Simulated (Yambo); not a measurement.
# MgSe (Fm-3m) in Yambo: a series of runs, part 2 of 2

Yambo 5.3.0. The steps go on from the part before.

## 3. GW quasiparticle levels, PBE

gw1.in reads:

```
gw0
dyson
el_el_corr
rim_cut
HF_and_locXC
ppa
em1d
RandQpts= 1000000
RandGvec= 50 RL
EXXRLvcs= 86 Ry
VXCRLvcs= 86 Ry
Chimod= "HARTREE"
% BndsRnXp
 1 | 113 |
%
NGsBlkXp= 6 Ry
% LongDrXp
 1 | 1 | 1 |
%
PPAPntXp= 27.21138 eV
% GbndRnge
 1 | 113 |
%
GTermKind= "BG"
DysSolver= "n"
ExtendOut
% QPkrange
 1 | 8 | 11 | 17 |
%
```

scf.in reads:

```
&CONTROL
  calculation = 'scf'
  prefix = 'pwscf'
  outdir = './tmp'
  pseudo_dir = './pseudo'
/
&SYSTEM
  ibrav = 0
  nat = 2
  ntyp = 2
  ecutwfc = 86
  nbnd = 20
  occupations = 'smearing'
  smearing = 'fd'
  degauss = 0.00367493
  force_symmorphic = .true.
/
&ELECTRONS
  conv_thr = 4d-10
  electron_maxstep = 120
  mixing_beta = 0.5
/
ATOMIC_SPECIES
Se    78.9710 Se.upf
Mg    24.3050 Mg.upf
CELL_PARAMETERS angstrom
   0.0000000000    2.7255000000    2.7255000000
   2.7255000000    0.0000000000    2.7255000000
   2.7255000000    2.7255000000    0.0000000000
ATOMIC_POSITIONS crystal
Se     0.5000000000    0.5000000000    0.5000000000
Mg     0.0000000000    0.0000000000    0.0000000000
K_POINTS automatic
8 8 8 0 0 0
```

nscf.in reads:

```
&CONTROL
  calculation = 'nscf'
  prefix = 'pwscf'
  outdir = './tmp'
  pseudo_dir = './pseudo'
/
&SYSTEM
  ibrav = 0
  nat = 2
  ntyp = 2
  ecutwfc = 86
  nbnd = 113
  occupations = 'fixed'
  force_symmorphic = .true.
/
&ELECTRONS
  conv_thr = 1d-08
  diago_full_acc = .true.
  diago_thr_init = 1d-06
/
ATOMIC_SPECIES
Se    78.9710 Se.upf
Mg    24.3050 Mg.upf
CELL_PARAMETERS angstrom
   0.0000000000    2.7255000000    2.7255000000
   2.7255000000    0.0000000000    2.7255000000
   2.7255000000    2.7255000000    0.0000000000
ATOMIC_POSITIONS crystal
Se     0.5000000000    0.5000000000    0.5000000000
Mg     0.0000000000    0.0000000000    0.0000000000
K_POINTS automatic
4 4 4 0 0 0
```

gw1_1.in reads:

```
gw0
dyson
el_el_corr
rim_cut
HF_and_locXC
ppa
em1d
RandQpts= 1000000
RandGvec= 50 RL
EXXRLvcs= 86 Ry
VXCRLvcs= 86 Ry
Chimod= "HARTREE"
% BndsRnXp
 1 | 113 |
%
NGsBlkXp= 6 Ry
% LongDrXp
 1 | 1 | 1 |
%
PPAPntXp= 27.21138 eV
% GbndRnge
 1 | 113 |
%
GTermKind= "BG"
DysSolver= "n"
ExtendOut
% QPkrange
 1 | 8 | 11 | 17 |
%
GfnQPdb= "E < gw1/ndb.QP"
XfnQPdb= "E < gw1/ndb.QP"
```

gw1_2.in reads:

```
gw0
dyson
el_el_corr
rim_cut
HF_and_locXC
ppa
em1d
RandQpts= 1000000
RandGvec= 50 RL
EXXRLvcs= 86 Ry
VXCRLvcs= 86 Ry
Chimod= "HARTREE"
% BndsRnXp
 1 | 113 |
%
NGsBlkXp= 6 Ry
% LongDrXp
 1 | 1 | 1 |
%
PPAPntXp= 27.21138 eV
% GbndRnge
 1 | 113 |
%
GTermKind= "BG"
DysSolver= "n"
ExtendOut
% QPkrange
 1 | 8 | 11 | 17 |
%
GfnQPdb= "E < gw1_1/ndb.QP"
XfnQPdb= "E < gw1_1/ndb.QP"
```

gw1_3.in reads:

```
gw0
dyson
el_el_corr
rim_cut
HF_and_locXC
ppa
em1d
RandQpts= 1000000
RandGvec= 50 RL
EXXRLvcs= 86 Ry
VXCRLvcs= 86 Ry
Chimod= "HARTREE"
% BndsRnXp
 1 | 113 |
%
NGsBlkXp= 6 Ry
% LongDrXp
 1 | 1 | 1 |
%
PPAPntXp= 27.21138 eV
% GbndRnge
 1 | 113 |
%
GTermKind= "BG"
DysSolver= "n"
ExtendOut
% QPkrange
 1 | 8 | 11 | 17 |
%
GfnQPdb= "E < gw1_2/ndb.QP"
XfnQPdb= "E < gw1_2/ndb.QP"
```

gw1_4.in reads:

```
gw0
dyson
el_el_corr
rim_cut
HF_and_locXC
ppa
em1d
RandQpts= 1000000
RandGvec= 50 RL
EXXRLvcs= 86 Ry
VXCRLvcs= 86 Ry
Chimod= "HARTREE"
% BndsRnXp
 1 | 113 |
%
NGsBlkXp= 6 Ry
% LongDrXp
 1 | 1 | 1 |
%
PPAPntXp= 27.21138 eV
% GbndRnge
 1 | 113 |
%
GTermKind= "BG"
DysSolver= "n"
ExtendOut
% QPkrange
 1 | 8 | 11 | 17 |
%
GfnQPdb= "E < gw1_3/ndb.QP"
XfnQPdb= "E < gw1_3/ndb.QP"
```

Potentials or basis: PseudoDojo 0.4.1 SR PBE standard.

The run is started by

```sh
OMP_NUM_THREADS=1 pw.x -in scf.in > scf.out
OMP_NUM_THREADS=1 pw.x -in nscf.in > nscf.out
cd tmp/pwscf.save; p2y; mv SAVE ../..; cd ../..
OMP_NUM_THREADS=1 yambo
mkdir -p gw1; ln -s $PWD/gw0/ndb.RIM gw1/
OMP_NUM_THREADS=1 yambo -F gw1.in -J gw1 -C gw1_out
mkdir -p gw1_1; ln -s $PWD/gw0/ndb.RIM gw1_1/
OMP_NUM_THREADS=1 yambo -F gw1_1.in -J gw1_1 -C gw1_1_out
# levels in gw1_1/ndb.QP reset to Eo + Z (Sx + Sc(Eo) - Vxc - shift), the shift holding the valence top or Fermi level at zero
mkdir -p gw1_2; ln -s $PWD/gw0/ndb.RIM gw1_2/
OMP_NUM_THREADS=1 yambo -F gw1_2.in -J gw1_2 -C gw1_2_out
# levels in gw1_2/ndb.QP reset to Eo + Z (Sx + Sc(Eo) - Vxc - shift), the shift holding the valence top or Fermi level at zero
mkdir -p gw1_3; ln -s $PWD/gw0/ndb.RIM gw1_3/
OMP_NUM_THREADS=1 yambo -F gw1_3.in -J gw1_3 -C gw1_3_out
# levels in gw1_3/ndb.QP reset to Eo + Z (Sx + Sc(Eo) - Vxc - shift), the shift holding the valence top or Fermi level at zero
mkdir -p gw1_4; ln -s $PWD/gw0/ndb.RIM gw1_4/
OMP_NUM_THREADS=1 yambo -F gw1_4.in -J gw1_4 -C gw1_4_out
# levels in gw1_4/ndb.QP reset to Eo + Z (Sx + Sc(Eo) - Vxc - shift), the shift holding the valence top or Fermi level at zero
```

Yambo's report:

```text
[... sections 02.01 to 02.04 as in the set-up run ...]

[... 5 lines left out ...]
  [X] Bosonic    Temperature                        :  0.000000  0.000000 [eV K]
  [X] Finite Temperature mode                       : no
  [X] El. density                                   :  0.64210E+24 [cm-3]
  [X] Fermi Level                                   :  8.072214 [eV]

  [X] === Gaps and Widths ===
  [X] Conduction Band Min                           :  1.815999 [eV]
  [X] Valence Band Max                              :  0.000000 [eV]
  [X] Filled Bands                                  :  13
  [X] Empty Bands                                   :   14  113
  [X] Direct Gap                                    :  2.597870 [eV]
  [X] Direct Gap localized at k                     :  1
  [X] Indirect Gap                                  :  1.815999 [eV]
  [X] Indirect Gap between kpts                     :   1   7
  [X] Last valence band width                       :  2.547104 [eV]
  [X] 1st conduction band width                     :  3.006945 [eV]

 [03] Transferred momenta grid and indexing
 ==========================================

 IBZ Q-points                                      :   8
 BZ  Q-points                                      :   64

 K/Q-points units:
 rlu = crystal or reduced units; cc = cartesian coordinates; iku = interal k-units

[... 340 lines left out ...]
   B=16 Eo=  7.59 E=  8.11 E-Eo=  0.52 Re(Z)=0.81 Im(Z)=-0.703881E-3 nlXC= -5.40717 lXC= -10.4274 So= -4.37422
   B=17 Eo=  7.59 E=  8.11 E-Eo=  0.52 Re(Z)=0.81 Im(Z)=-0.801937E-3 nlXC= -5.40716 lXC= -10.4274 So= -4.37281

  [WR./gw1//ndb.QP]---------------------------------------------------------------
   Lattice constants                                :  5.150449  5.150449  5.150449
   Coulomb cutoff potential                         : none
   Electronic Temperature                           :  0.000000 [K]
   Bosonic    Temperature                           :  0.000000 [K]
   Green`s function   energies                      : Perdew, Burke & Ernzerhof(X)+Perdew, Burke & Ernzerhof(C)
   wavefunctions                                    : Perdew, Burke & Ernzerhof(X)+Perdew, Burke & Ernzerhof(C)
   PPA    diel. fun.  energies                      : Perdew, Burke & Ernzerhof(X)+Perdew, Burke & Ernzerhof(C)
   wavefunctions                                    : Perdew, Burke & Ernzerhof(X)+Perdew, Burke & Ernzerhof(C)
   QP tot states                                    :   56
   GW solver                                        : Newton
   GW approximation                                 : PPA
   PPA imaginary Energy                             :  27.21138 ev
   RIM G`s                                          :   51
   RIM random pts                                   :  1000000
   dS/dw steps                                      :  2
   dS/dw step                                       :  0.100000 ev
   X G`s                                            :   89 used
   X G`s                                            :   89 disk
   X bands                                          :    1  113
   X poles                                          :  100.0000 o/o
   X e/h E range                                    : -1.000000 -1.000000 ev
   X Hxc Kernel                                     : HARTREE
   X BZ energy Double Grid                          : no
   X Optical Averaged directions                    : none
   Sc/G bands                                       :    1  113
   Sc/G damping                                     :  0.100000 ev
   Sc bands terminator                              : yes
   Sc terminator kind                               : BG
   Sc Terminator pole                               :  40.81708
   Sx RL components                                 :   3719

   QP @ state[ 1 ] K range                          :   1   8
   QP @ state[ 1 ] b range                          :  11  17
   GF energies kind                                 : Perdew, Burke & Ernzerhof(X)+Perdew, Burke & Ernzerhof(C)
   GF WF`s kind                                     : Perdew, Burke & Ernzerhof(X)+Perdew, Burke & Ernzerhof(C)
   Xs energies kind                                 : Perdew, Burke & Ernzerhof(X)+Perdew, Burke & Ernzerhof(C)
   Xs WF`s kind                                     : Perdew, Burke & Ernzerhof(X)+Perdew, Burke & Ernzerhof(C)
```

Results:

| Property | Result |
| --- | --- |
| Band gap on the k mesh, mean-field level | 1.82 eV, indirect (least direct gap 2.60 eV) |
| Quasiparticle gap | 4.67 eV |
| Least direct quasiparticle gap | 5.41 eV |
| Quasiparticle gap at Γ | 5.41 eV |
| Band gap of the same states before the correction | 1.82 eV |

Quasiparticle terms (eV):
```csv
k point,band,Kohn-Sham level,Vxc,Σx,Σc,Z,result
"(0.000, 0.000, 0.000)",11,0.00,-13.77,-17.55,1.79,0.84,-0.01
"(0.000, 0.000, 0.000)",12,0.00,-13.77,-17.55,1.81,0.84,0.00
"(0.000, 0.000, 0.000)",13,0.00,-13.77,-17.55,1.79,0.84,-0.02
"(0.000, 0.000, 0.000)",14,2.60,-12.53,-8.11,-3.15,0.87,5.41
"(0.000, 0.000, 0.000)",15,7.45,-9.35,-4.16,-3.65,0.87,10.51
"(0.000, 0.000, 0.000)",16,7.45,-9.35,-4.16,-3.65,0.87,10.51
"(0.000, 0.000, 0.000)",17,7.45,-9.35,-4.16,-3.66,0.87,10.50
"(0.000, 0.000, 0.250)",11,-3.01,-12.21,-16.13,2.14,0.82,-2.86
"(0.000, 0.000, 0.250)",12,-0.32,-13.47,-17.28,1.83,0.84,-0.32
"(0.000, 0.000, 0.250)",13,-0.32,-13.47,-17.28,1.83,0.84,-0.33
"(0.000, 0.000, 0.250)",14,4.13,-11.29,-6.67,-3.26,0.87,7.02
"(0.000, 0.000, 0.250)",15,7.10,-10.24,-4.84,-3.69,0.87,10.28
"(0.000, 0.000, 0.250)",16,7.10,-10.24,-4.84,-3.70,0.87,10.28
"(0.000, 0.000, 0.250)",17,7.78,-11.96,-7.01,-3.67,0.86,10.57
"(0.000, 0.000, -0.500)",11,-4.94,-11.15,-15.81,2.71,0.81,-4.93
"(0.000, 0.000, -0.500)",12,-0.58,-13.28,-17.17,1.89,0.83,-0.60
"(0.000, 0.000, -0.500)",13,-0.58,-13.28,-17.17,1.88,0.83,-0.61
"(0.000, 0.000, -0.500)",14,3.83,-10.50,-5.80,-3.23,0.87,6.83
"(0.000, 0.000, -0.500)",15,6.12,-10.32,-5.05,-3.56,0.87,9.31
"(0.000, 0.000, -0.500)",16,6.12,-10.32,-5.05,-3.57,0.87,9.31
```

Caveat: the k mesh is coarse (spacing up to 0.50 Å⁻¹), so the values aren't converged; the potentials hold a filled d shell without the s and p states of that shell, which can shift GW gaps by tenths of an eV, either way; between passes the levels were reset to the linearisation about the Kohn-Sham level, since this version mixes two points of expansion; the levels printed in its table differ; this version prints the column dSc/dw multiplied by 27.2; the terminator is approximate in this version, by hundredths of an eV. A k mesh can miss the band edges.
